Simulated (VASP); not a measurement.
# MgB₂: how does this run end? (cohesive energy)

MgB₂, P6/mmm (no. 191), 3 atoms in the cell. PBEsol; PAW potentials Mg, B (PBE set).

INCAR.step1:
```
SYSTEM = MgB2
ALGO = All ; EDIFF = 1E-6
ENCUT = 420 ; GGA = PS
ISEARCH = 1 ; ISMEAR = 0
ISYM = 0 ; LASPH = .TRUE.
LCHARG = .FALSE. ; LMAXMIX = 4
LREAL = .FALSE. ; LWAVE = .FALSE.
NBANDS = 7 ; NELM = 300
PREC = Accurate ; SIGMA = 0.002
```

INCAR.step2, as INCAR.step1 but for:
```
- NBANDS = 7
+ NBANDS = 8
```

INCAR.step3:
```
SYSTEM = MgB2
ALGO = Normal ; EDIFF = 1E-6
ENCUT = 420 ; GGA = PS
ISMEAR = 1 ; KPAR = 4
LASPH = .TRUE. ; LCHARG = .FALSE.
LREAL = .FALSE. ; LWAVE = .FALSE.
NELM = 120 ; PREC = Accurate
SIGMA = 0.1
```

KPOINTS.step1:
```
Automatic mesh
0
Gamma
  1 1 1
  0 0 0
```

KPOINTS.step3:
```
Automatic mesh
0
Gamma
  12 12 10
  0 0 0
```

POSCAR.step1:
```
Mg
1.0
   12.0000000000      0.0000000000      0.0000000000
    0.0000000000     12.4000000000      0.0000000000
    0.0000000000      0.0000000000     12.8000000000
Mg
1
Direct
    0.5000000000      0.5000000000      0.5000000000
```

POSCAR.step2:
```
B
1.0
   12.0000000000      0.0000000000      0.0000000000
    0.0000000000     12.4000000000      0.0000000000
    0.0000000000      0.0000000000     12.8000000000
B
1
Direct
    0.5000000000      0.5000000000      0.5000000000
```

POSCAR.step3:
```
MgB2
1.0
    3.0662539904      0.0000000000      0.0000000000
   -1.5331269952      2.6554538502      0.0000000000
    0.0000000000      0.0000000000      3.4906192380
Mg B
1 2
Direct
    0.0000000000      0.0000000000      0.0000000000
    0.6666666667      0.3333333333      0.5000000000
    0.3333333333      0.6666666667      0.5000000000
```

Commands (each step's output is kept before the next begins):
```
cat potpaw_PBE.64/Mg/POTCAR > POTCAR
cp INCAR.step1 INCAR
cp KPOINTS.step1 KPOINTS
cp POSCAR.step1 POSCAR
mpirun -np 4 vasp_gam > vasp.out
cat potpaw_PBE.64/B/POTCAR > POTCAR
rm WAVECAR CHG
cp INCAR.step2 INCAR
cp POSCAR.step2 POSCAR
mpirun -np 4 vasp_gam > vasp.out
cat potpaw_PBE.64/Mg/POTCAR potpaw_PBE.64/B/POTCAR > POTCAR
rm WAVECAR CHG
cp INCAR.step3 INCAR
cp KPOINTS.step3 KPOINTS
cp POSCAR.step3 POSCAR
mpirun -np 4 vasp_std > vasp.out
```

## Answer

The run ends normally, but its results are wrong: cohesive energy 5.437 in place of 5.159 eV/atom.

Cause: free atom without spin. Most free atoms have unpaired electrons. Without spin polarisation the atom lies too high, and the solid or molecule seems too strongly bound.

Changes that mend it:
```
(step 1)
+ ISPIN = 2
+ MAGMOM = 0
(step 2)
+ ISPIN = 2
+ MAGMOM = 1
```

The working inputs serve as the yardstick here. Their own meshes and cutoffs needn't be converged.

Timing: 3 timed runs behind this (inputs of 3 atoms) took 90 s to 53 min of wall time each, on 4 MPI ranks of Intel Xeon Platinum 8259CL (Skylake/Cascade Lake). For example: PBEsol relaxation, 53 min. The hosts were shared, so the times are rough.
